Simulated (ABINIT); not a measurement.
# YSb (Fm-3m) in ABINIT: notebook, part 2 of 2

ABINIT 10.8.3 (patched build). The steps go on from the part before.

### Step 3. Band structure, PW91

The input, run.abi:

```
# Datasets: ground state, then fixed potential
ndtset 2

# Pseudopotentials
pp_dirpath "./"
pseudos "Sb.GGA_PBE-JTH.xml, Y.GGA_PBE-JTH.xml"

# Structure
acell 4.3769909755 4.3769909755 4.3769909755 Angstrom
rprim
     0.0000000000     0.7071067812     0.7071067812
     0.7071067812     0.0000000000     0.7071067812
     0.7071067812     0.7071067812     0.0000000000
ntypat 2
znucl 51 39
natom 2
typat 1 2
xred
     0.0000000000     0.0000000000     0.0000000000
     0.5000000000     0.5000000000     0.5000000000

# Plane-wave basis
ecut 408.170794 eV
pawecutdg 30.0

# Exchange and correlation
ixc -109134

# Bands and occupations
occopt 3
tsmear 0.00183747

# SCF cycle
nstep 100

# Output
iomode 3
prtwf 0
prteig 0
prtebands 0
enunit 1
prtden1 1
prtvha1 1
prtvclmb1 1
prtpot1 1

# Dataset 1
kptopt1 1
ngkpt1 8 8 8
nshiftk1 1
shiftk1 0.0 0.0 0.0
nband1 17
tolvrs1 1.0e-9

# Dataset 2: bands along G-X-W-K-G-L-U-W-L-K
iscf2 -2
getden2 1
nband2 21
nbdbuf2 2
tolwfr2 1.0e-12
kptopt2 -9
ndivsm2 5
prteig2 1
kptbounds2
     0.0000000000     0.0000000000     0.0000000000
     0.5000000000     0.0000000000     0.5000000000
     0.5000000000     0.2500000000     0.7500000000
     0.3750000000     0.3750000000     0.7500000000
     0.0000000000     0.0000000000     0.0000000000
     0.5000000000     0.5000000000     0.5000000000
     0.6250000000     0.2500000000     0.6250000000
     0.5000000000     0.2500000000     0.7500000000
     0.5000000000     0.5000000000     0.5000000000
     0.3750000000     0.3750000000     0.7500000000
```

Potentials or basis: JTH PAW PBE v2.0.

The run is started by

```sh
$ abinit run.abi > log 2>&1
```

run.abo:

```text
.Version 10.8.3 of ABINIT
 DATASET    1 : space group Fm -3 m (#225); Bravais cF (face-center cubic)
================================================================================
 Values of the parameters that define the memory need for DATASET  1.
     intxc =       0    ionmov =       0      iscf =      17    lmnmax =      18
     lnmax =       6     mgfft =      30  mpssoang =       3    mqgrid =    3001
     natom =       2  nloc_mem =       2    nspden =       1   nspinor =       1
    nsppol =       1      nsym =      48    n1xccc =       1    ntypat =       2
    occopt =       3   xclevel =       2
       mpw =        1124          nfft =       27000          nkpt =          29
 PAW method is used; the additional fine FFT grid is defined by:
   mgfftf=        45    nfftf =     91125
================================================================================
================================================================================

 DATASET    2 : space group Fm -3 m (#225); Bravais cF (face-center cubic)
================================================================================
 Values of the parameters that define the memory need for DATASET  2.
     intxc =       0    ionmov =       0      iscf =      -2    lmnmax =      18
     lnmax =       6     mgfft =      30  mpssoang =       3    mqgrid =    3001
     natom =       2  nloc_mem =       2    nspden =       1   nspinor =       1
    nsppol =       1      nsym =      48    n1xccc =       1    ntypat =       2
    occopt =       3   xclevel =       2
[... 1064 lines left out ...]
   9.32952    9.97511   12.48010   14.43939   17.31921
 kpt#   5, nband= 21, wtk=  1.00000, kpt=  0.1429  0.0000  0.1429 (reduced coord)
[... 317 lines left out ...]
 -15.54367   -1.12628    3.94146    5.09484    5.79802    9.12028   10.27275   10.41304
  11.54691   12.07755   12.83702   15.25619   16.19492
 kpt#  85, nband= 21, wtk=  1.00000, kpt=  0.4028  0.4028  0.6944 (reduced coord)
 -35.58293  -20.64212  -20.63913  -20.60847  -20.60569  -20.60475  -15.60987  -15.58164
 -15.54751   -1.14356    4.18224    4.96421    5.86721    8.86327   10.32184   10.54008
  11.30382   11.80729   13.01726   15.35331   16.02934
 kpt#  86, nband= 21, wtk=  1.00000, kpt=  0.3889  0.3889  0.7222 (reduced coord)
 -35.58281  -20.64130  -20.63830  -20.60880  -20.60533  -20.60450  -15.60499  -15.58923
 -15.55119   -1.16320    4.44018    4.83253    5.94112    8.62573   10.38960   10.69620
  11.07093   11.53772   13.06103   15.56404   15.94442
 kpt#  87, nband= 21, wtk=  1.00000, kpt=  0.3750  0.3750  0.7500 (reduced coord)
 -35.58274  -20.64050  -20.63782  -20.60914  -20.60501  -20.60430  -15.60487  -15.59010
 -15.55449   -1.18647    4.70315    4.70880    6.01886    8.41683   10.47163   10.84832
  10.89817   11.27251   12.96427   15.87640   15.89539

== END DATASET(S) ==============================================================
================================================================================

 -outvars: echo values of variables after computation  --------
            acell      8.2713141993E+00  8.2713141993E+00  8.2713141993E+00 Bohr
           etotal1    -1.2153263050E+02
            fcart1    -0.0000000000E+00 -0.0000000000E+00 -0.0000000000E+00
                      -0.0000000000E+00 -0.0000000000E+00 -0.0000000000E+00
            rprim      0.0000000000E+00  7.0710678120E-01  7.0710678120E-01
                       7.0710678120E-01  0.0000000000E+00  7.0710678120E-01
                       7.0710678120E-01  7.0710678120E-01  0.0000000000E+00
           strten1    -4.3857970078E-06 -4.3857970078E-06 -4.3857970078E-06
                       0.0000000000E+00  0.0000000000E+00  0.0000000000E+00
           xangst      0.0000000000E+00  0.0000000000E+00  0.0000000000E+00
                       3.0950000000E+00  3.0950000000E+00  3.0950000000E+00
             xred      0.0000000000E+00  0.0000000000E+00  0.0000000000E+00
                       5.0000000000E-01  5.0000000000E-01  5.0000000000E-01
 Calculation completed.
```

Results:

| Item | Value |
| --- | --- |
| Free energy | -3307.0714 eV |
| Band gap on the k mesh | none (metal or under the smearing width) |
| Valence electrons inside the program's atomic spheres | Sb 12.61; Y 8.03 |

Levels at the corners of the path, in eV from the Fermi level:
```
point  band 11  band 12  band 13  band 14  band 15  band 16
    Γ     0.73     0.73     0.73     1.12     1.12     1.12
    X    -2.86    -0.73    -0.73    -0.39     2.51     2.93
    W    -2.37    -2.37    -2.21     2.35     2.35     2.77
    K    -2.64    -2.63    -1.32     1.08     3.13     3.51
    Γ     0.73     0.73     0.73     1.12     1.12     1.12
    L    -4.15    -1.77    -1.77     2.89     2.89     3.15
    U    -2.64    -2.63    -1.32     1.08     3.13     3.51
    W    -2.37    -2.37    -2.21     2.35     2.35     2.77
    L    -4.15    -1.77    -1.77     2.89     2.89     3.15
    K    -2.64    -2.63    -1.32     1.08     3.13     3.51
```

Caveat: spin-orbit coupling is left out, which moves the levels of the heavy elements.

### Step 4. Band structure, LDA-PZ

Changes to run.abi since step 3:

```diff
@@ -1,9 +1,6 @@
-# Datasets: ground state, then fixed potential
 ndtset 2
 
-# Pseudopotentials
 pp_dirpath "./"
-pseudos "Sb.GGA_PBE-JTH.xml, Y.GGA_PBE-JTH.xml"
+pseudos "Sb.LDA_PW-JTH.xml, Y.LDA_PW-JTH.xml"
 
-# Structure
 acell 4.3769909755 4.3769909755 4.3769909755 Angstrom
@@ -21,17 +18,12 @@
 
-# Plane-wave basis
-ecut 408.170794 eV
+ecut 15.0
 pawecutdg 30.0
 
-# Exchange and correlation
-ixc -109134
+ixc 2
 
-# Bands and occupations
 occopt 3
-tsmear 0.00183747
+tsmear 0.05 eV
 
-# SCF cycle
 nstep 100
 
-# Output
 iomode 3
@@ -42,7 +34,3 @@
 prtden1 1
-prtvha1 1
-prtvclmb1 1
-prtpot1 1
 
-# Dataset 1
 kptopt1 1
@@ -54,3 +42,2 @@
 
-# Dataset 2: bands along G-X-W-K-G-L-U-W-L-K
 iscf2 -2
@@ -61,3 +48,3 @@
 kptopt2 -9
-ndivsm2 5
+ndivsm2 8
 prteig2 1
```

Potentials or basis: JTH PAW LDA v2.0.

The run is started by

```sh
$ abinit run.abi > log 2>&1
```

It converged, with:

* Free energy: -3312.5569 eV
* Band gap on the k mesh: none (metal or under the smearing width)
* Valence electrons inside the program's atomic spheres: Sb 12.62; Y 8.02

Levels at the corners of the path, in eV from the Fermi level:
```csv
point,band 9,band 10,band 11,band 12,band 13,band 14,band 15,band 16,band 17,band 18
Γ,-22.74,-9.88,0.75,0.75,0.75,1.08,1.08,1.08,1.71,1.71
X,-22.78,-8.75,-2.83,-0.71,-0.71,-0.42,2.53,2.84,3.49,3.49
W,-22.77,-8.54,-2.36,-2.36,-2.22,2.31,2.31,2.74,3.50,3.97
K,-22.76,-8.57,-2.63,-2.62,-1.31,1.03,3.08,3.48,3.51,3.95
Γ,-22.74,-9.88,0.75,0.75,0.75,1.08,1.08,1.08,1.71,1.71
L,-22.73,-8.45,-4.16,-1.76,-1.76,2.85,2.85,3.08,3.40,6.14
U,-22.76,-8.57,-2.63,-2.62,-1.31,1.03,3.08,3.48,3.51,3.95
W,-22.77,-8.54,-2.36,-2.36,-2.22,2.31,2.31,2.74,3.50,3.97
L,-22.73,-8.45,-4.16,-1.76,-1.76,2.85,2.85,3.08,3.40,6.14
K,-22.76,-8.57,-2.63,-2.62,-1.31,1.03,3.08,3.48,3.51,3.95
```

Caveat: spin-orbit coupling is left out, which moves the levels of the heavy elements.

### Step 5. Band structure, HCTH407, spin-orbit coupling, no magnetisation

Changes to run.abi since step 4:

```diff
@@ -1,7 +1,10 @@
+# Datasets: ground state, then fixed potential
 ndtset 2
 
+# Pseudopotentials
 pp_dirpath "./"
-pseudos "Sb.LDA_PW-JTH.xml, Y.LDA_PW-JTH.xml"
+pseudos "Sb.GGA_PBE-JTH.xml, Y.GGA_PBE-JTH.xml"
 
-acell 4.3769909755 4.3769909755 4.3769909755 Angstrom
+# Structure
+acell 8.2713141937 8.2713141937 8.2713141937
 rprim
@@ -18,2 +21,3 @@
 
+# Plane-wave basis
 ecut 15.0
@@ -21,9 +25,18 @@
 
-ixc 2
+# Exchange and correlation
+ixc 27
 
+# Bands and occupations
 occopt 3
-tsmear 0.05 eV
+tsmear 0.00183747
 
+# Spin
+nspinor 2
+nspden 1
+pawspnorb 1
+
+# SCF cycle
 nstep 100
 
+# Output
 iomode 3
@@ -35,3 +48,4 @@
 
-kptopt1 1
+# Dataset 1
+kptopt1 4
 ngkpt1 8 8 8
@@ -39,8 +53,9 @@
 shiftk1 0.0 0.0 0.0
-nband1 17
+nband1 34
 tolvrs1 1.0e-9
 
+# Dataset 2: bands along G-X-W-K-G-L-U-W-L-K
 iscf2 -2
 getden2 1
-nband2 21
+nband2 42
 nbdbuf2 2
@@ -48,3 +63,3 @@
 kptopt2 -9
-ndivsm2 8
+ndivsm2 6
 prteig2 1
```

Potentials or basis: JTH PAW PBE v2.0.

The run is started by

```sh
$ abinit run.abi > log 2>&1
```

It converged, with:

```
Free energy                                           : -3326.4047 eV
Band gap on the k mesh                                : none (metal or under the smearing width)
Valence electrons inside the program's atomic spheres : Sb 12.67; Y 8.07
```

Levels at the corners of the path, in eV from the Fermi level:
| point | band 23 | band 24 | band 25 | band 26 | band 27 | band 28 | band 29 | band 30 |
| --- | --- | --- | --- | --- | --- | --- | --- | --- |
| Γ | 0.86 | 0.86 | 0.86 | 0.86 | 1.09 | 1.09 | 1.09 | 1.09 |
| X | -1.03 | -1.03 | -0.59 | -0.59 | -0.33 | -0.33 | 2.28 | 2.28 |
| W | -2.31 | -2.31 | -2.17 | -2.17 | 2.24 | 2.24 | 2.34 | 2.34 |
| K | -2.55 | -2.55 | -1.40 | -1.40 | 1.10 | 1.10 | 3.02 | 3.02 |
| Γ | 0.86 | 0.86 | 0.86 | 0.86 | 1.09 | 1.09 | 1.09 | 1.09 |
| L | -2.00 | -2.00 | -1.74 | -1.74 | 2.77 | 2.77 | 2.78 | 2.78 |
| U | -2.55 | -2.55 | -1.40 | -1.40 | 1.10 | 1.10 | 3.02 | 3.02 |
| W | -2.31 | -2.31 | -2.17 | -2.17 | 2.24 | 2.24 | 2.34 | 2.34 |
| L | -2.00 | -2.00 | -1.74 | -1.74 | 2.77 | 2.77 | 2.78 | 2.78 |
| K | -2.55 | -2.55 | -1.40 | -1.40 | 1.10 | 1.10 | 3.02 | 3.02 |

### Step 6. The runs side by side

```csv
task,level,potentials or basis,spin,gap on the mesh (eV)
equation of state,AM05,JTH PAW PBE v2.0,off,-
band structure,PW91,JTH PAW PBE v2.0,off,none
band structure,LDA-PZ,JTH PAW LDA v2.0,off,none
band structure,HCTH407,JTH PAW PBE v2.0,"SOC, no magnetisation",none
```

Alike in all rows: cell as given; k mesh 8 × 8 × 8; cutoff (eV) 408; smearing fermi-dirac 0.05 eV.

Caveats: spin-orbit coupling is left out, which moves the levels of the heavy elements (some runs); pressures at fixed basis lie under the slope of the energies (some runs).

Total energies depend on the potentials used, so only differences within one code and one set of settings carry meaning.
